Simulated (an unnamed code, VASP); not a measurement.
One calculation of V2O5, two programs

POSCAR

```
V2O5
1.0
    5.7212940000      0.0000000000      0.0000000000
    0.0000000000     10.7131040000      0.0000000000
    0.0000000000      0.0000000000      3.3250120000
V O
4 10
Direct
    0.7038020000      0.3716360000      0.0000000000
    0.2961980000      0.6283640000      0.0000000000
    0.2038020000      0.1283640000      0.0000000000
    0.7961980000      0.8716360000      0.0000000000
    0.8189920000      0.4022250000      0.5000000000
    0.1810080000      0.5977750000      0.5000000000
    0.3189920000      0.0977750000      0.5000000000
    0.6810080000      0.9022250000      0.5000000000
    0.0307090000      0.2518400000      0.0000000000
    0.9692910000      0.7481600000      0.0000000000
    0.5307090000      0.2481600000      0.0000000000
    0.4692910000      0.7518400000      0.0000000000
    0.5000000000      0.5000000000      0.0000000000
    0.0000000000      0.0000000000      0.0000000000
```

File INCAR.step1:

```
PREC     = Accurate       # precision mode
ENCUT    = 520            # plane-wave cutoff, eV
ISMEAR   = -1             # smearing method
SIGMA    = 0.02           # smearing width, eV
LREAL    = False          # projectors in reciprocal space
LASPH    = True           # aspherical terms in the spheres
NELM     = 100            # most SCF steps
NBANDS   = 69             # bands
GGA      = PE             # functional
ALGO     = Normal         # electronic algorithm
EDIFF    = 1E-4           # SCF threshold, eV
LWAVE    = True           # write WAVECAR
LCHARG   = False          # write CHGCAR
```

The input INCAR.step2:

```
PREC     = Accurate       # precision mode
ENCUT    = 520            # plane-wave cutoff, eV
EDIFF    = 1E-8           # SCF threshold, eV
ISMEAR   = -1             # smearing method
SIGMA    = 0.02           # smearing width, eV
LREAL    = False          # projectors in reciprocal space
LASPH    = True           # aspherical terms in the spheres
NELM     = 100            # most SCF steps
ALGO     = Normal         # electronic algorithm
ISIF     = 2              # what is computed and relaxed
LWAVE    = False          # write WAVECAR
LCHARG   = False          # write CHGCAR
METAGGA  = R2SCAN         # meta-GGA
LMIXTAU  = True         
LEFG     = True         
NBANDS   = 69             # bands
ISTART   = 1
```

File KPOINTS:

```
regular mesh
0
Gamma
  4 2 7
```

Input for the unnamed code:

```yaml
crystal:
  lattice:
    - [5.721294, 0.0, 0.0]
    - [0.0, 10.713104, 0.0]
    - [0.0, 0.0, 3.325012]
  atoms:
    - { symbol: V, position: [0.703802, 0.371636, 0.0] }
    - { symbol: V, position: [0.296198, 0.628364, 0.0] }
    - { symbol: V, position: [0.203802, 0.128364, 0.0] }
    - { symbol: V, position: [0.796198, 0.871636, 0.0] }
    - { symbol: O, position: [0.818992, 0.402225, 0.5] }
    - { symbol: O, position: [0.181008, 0.597775, 0.5] }
    - { symbol: O, position: [0.318992, 0.097775, 0.5] }
    - { symbol: O, position: [0.681008, 0.902225, 0.5] }
    - { symbol: O, position: [0.030709, 0.25184, 0.0] }
    - { symbol: O, position: [0.969291, 0.74816, 0.0] }
    - { symbol: O, position: [0.530709, 0.24816, 0.0] }
    - { symbol: O, position: [0.469291, 0.75184, 0.0] }
    - { symbol: O, position: [0.5, 0.5, 0.0] }
    - { symbol: O, position: [0.0, 0.0, 0.0] }
kpoints:
  mp_grid: { grid: [4, 2, 7] }
scf:
  occupations: { method: fermi_dirac, width: 0.02 }
hamiltonian:
  xc: r2scan
  pseudopotentials: { kind: paw }
output:
  forces: true
  stress: true
  populations: true
  efg:
    quadrupole_moments_barn: { V: -0.052, O: -0.02558 }
    contact_densities: true
```

Alike in both runs: task electric field gradients; functional r2SCAN; k mesh 4 × 2 × 7; occupations fermi-dirac, width 0.02 eV; no spin polarisation.

```csv
,VASP,unnamed code
version,VASP 6.6.1,unnamed code
potentials or method,"VASP PAW PBE potentials, release 64 (V_sv, O)","plane-wave PAW, scalar-relativistic"
plane-wave cutoff (eV),520,500
valence electrons in the cell,112,112
```

The unnamed code gave:

- gap on the k mesh at the Fermi level (eV): 1.43
- pressure (GPa): -9.7
- largest component of the traceless stress (GPa): 0.95
- rms of the force components (eV/Å): 0.674
- Vzz of the field gradient on the site that differs most (V/Å²): 23.0

Problem. Estimate VASP's values.

Solution. gap on the k mesh at the Fermi level (eV): 1.43; pressure (GPa): -8.6; largest component of the traceless stress (GPa): 0.49; rms of the force components (eV/Å): 0.503; Vzz of the field gradient on the site that differs most (V/Å²): -20.9.

Atom by atom the forces differ by 0.176 eV/Å (rms over components). The functional is the same, so the differences come from potentials, cutoffs and numerics.

Caveats: the PAW data sets were made with another functional, which shifts forces and pressure a little (VASP); an odd mesh through Γ misses points on the zone boundary, where band edges often lie. r2SCAN opens gaps a little over a GGA but as a rule still falls short of measured ones.

Time and hardware:

- unnamed code: 56 s of wall time on 1 thread of an Arm Neoverse V2, started by `dft run input.yaml --threads 1 --pin off --max-ram 2560MiB --backend cpu --events-out ev --progress --plain --runs-dir out`.

Each run was timed once on a shared host, so it is rough. A time includes anything else that the run computed. The unnamed code was a development build. These times show the scale of the cost.
